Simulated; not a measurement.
The system is I.

```
CELL_PARAMETERS angstrom
3.63503 -2.39502 0.00000
3.63503 2.39502 0.00000
0.00000 0.00000 9.79344
ATOMIC_POSITIONS crystal
I 0.64930 0.35070 0.38440
I 0.14930 0.85070 0.11560
I 0.35070 0.64930 0.61560
I 0.85070 0.14930 0.88440
```

Base run:

* Program: an electronic-structure code
* Functional: LDA
* Potentials or basis: all-electron LAPW, scalar-relativistic
* Cutoff: 253 eV
* Density cutoff: 1012 eV
* Basis error allowed: 0.002 eV/atom
* k mesh: 7 × 7 × 3
* Occupations: fermi-dirac, width 0.05 eV
* Spin: no spin polarisation

Its results: band gap on the k mesh 1.24 eV, indirect (least direct gap 1.32 eV); pressure -0.9 GPa; largest force 0.724 eV/Å.

The run is repeated on the same cell with these changes: functional from LDA to r2SCAN. What comes out?

Band gap on the k mesh 1.60 eV, indirect (least direct gap 1.69 eV); pressure 1.2 GPa; largest force 0.635 eV/Å.

r2SCAN gives the wider gap, since meta-GGAs in the generalised Kohn-Sham scheme recover part of the derivative discontinuity.

Caveats: spin-orbit coupling is left out, which moves the levels of the heavy elements.

Not every run made on this cell is shown here.

Wall-clock times with 4 atoms in the input: LDA band structure, 42 s; r2SCAN band structure, 47 s. They ran on 2 threads of Arm Neoverse V2. This isn't a like-for-like benchmark. The hosts were shared, so the times are rough. The program was a development build.
